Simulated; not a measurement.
# LaAlGe: La vacancy

Level of theory: r2SCAN, no spin polarisation, scalar-relativistic; plane waves to 500 eV (PAW set soft_2), k-mesh 3×3×3.

The relaxed host crystal (Kohn–Sham gap 0.03 eV on this mesh):

```cif
data_structure
_symmetry_space_group_name_H-M 'P 1'
_symmetry_Int_Tables_number 1
_cell_length_a 8.0030
_cell_length_b 8.0030
_cell_length_c 8.0030
_cell_angle_alpha 148.259
_cell_angle_beta 148.259
_cell_angle_gamma 45.503
_cell_volume 141.40
loop_
_atom_site_label
_atom_site_type_symbol
_atom_site_fract_x
_atom_site_fract_y
_atom_site_fract_z
_atom_site_occupancy
La1 La 0.74963 0.74963 0.00000 1
La2 La 0.49963 0.99963 0.50000 1
Al1 Al 0.33280 0.33280 0.00000 1
Al2 Al 0.08280 0.58280 0.50000 1
Ge1 Ge 0.16588 0.16588 0.00000 1
Ge2 Ge 0.91588 0.41588 0.50000 1
```

Supercell of 30 atoms, rows of the matrix [[-1,-2,-3],[-2,1,-1],[2,1,2]] times the cell vectors; La vacancy at (0.750, 0.750, 0.000) in fractions of the cell above. Atoms are relaxed at the host's cell, from a start shaken by 0.03 Å near the defect.

Question: How does the lattice relax around the defect?

Answer: Distances from the empty La site (Å), by shell of the perfect crystal:

| shell | perfect crystal | relaxed, charge 0 |
| --- | --- | --- |
| 2 Ge | 3.29 | 3.35 |
| 6 Al | 3.32 (3.29 to 3.33) | 2.96 (2.91 to 3.05) |
| 4 Ge | 3.33 | 3.36 (3.35 to 3.37) |

```csv
charge,gap of the cell on the mesh (eV)
0,0.00
```

Formation energy of the neutral defect: 3.98 eV, taking atoms from and to the elements' standard states (no corrections for gases), so it belongs to those chemical potentials alone.

Relaxed cell at charge 0:

```
LaAlGe V_La charge 0
1.0
    -8.7541   -4.3771    0.0000
     4.3771   -8.7541    0.0000
     2.1885    6.5656    7.3803
La Al Ge
9 10 10
Direct
  0.1521 0.5506 0.5034
  0.3470 0.9399 0.4977
  0.9515 0.1530 0.5034
  0.7509 0.7579 0.4976
  0.0897 0.1999 0.9927
  0.7057 0.4077 0.0170
  0.9115 0.8095 0.0170
  0.5032 0.9930 0.9927
  0.3009 0.6009 0.0015
  0.1368 0.9368 0.6733
  0.6917 0.1638 0.6578
  0.8803 0.5380 0.6579
  0.5665 0.6942 0.6578
  0.3778 0.3201 0.6579
  0.6854 0.7847 0.1681
  0.3010 0.0165 0.1737
  0.4730 0.3575 0.1737
  0.0829 0.5836 0.1681
  0.8826 0.1826 0.1648
  0.9699 0.7699 0.3396
  0.5634 0.9620 0.3295
  0.7684 0.3672 0.3321
  0.3663 0.5677 0.3295
  0.1639 0.1651 0.3321
  0.1141 0.8081 0.8325
  0.7125 0.0125 0.8248
  0.9238 0.4161 0.8369
  0.5134 0.6211 0.8369
  0.3187 0.2246 0.8325
```

Caveats: small supercell, so energies and levels can be off by tenths of an eV; one random start near the defect, so other minima are possible.

Wall-clock times, where recorded: r2SCAN single point (30 atoms), 43 s; r2SCAN cell relaxation (6 atoms), 1.9 min; r2SCAN relaxation (29 atoms), 14 min. They ran on 8 threads of Arm Neoverse V1. Launch command: `dft run input.yaml --threads 8 --pin off --max-ram 14336MiB --backend cpu --events-out ev --progress --plain --runs-dir out`. Each time covers all that its run computed. The machines were shared, and the program was a development build.
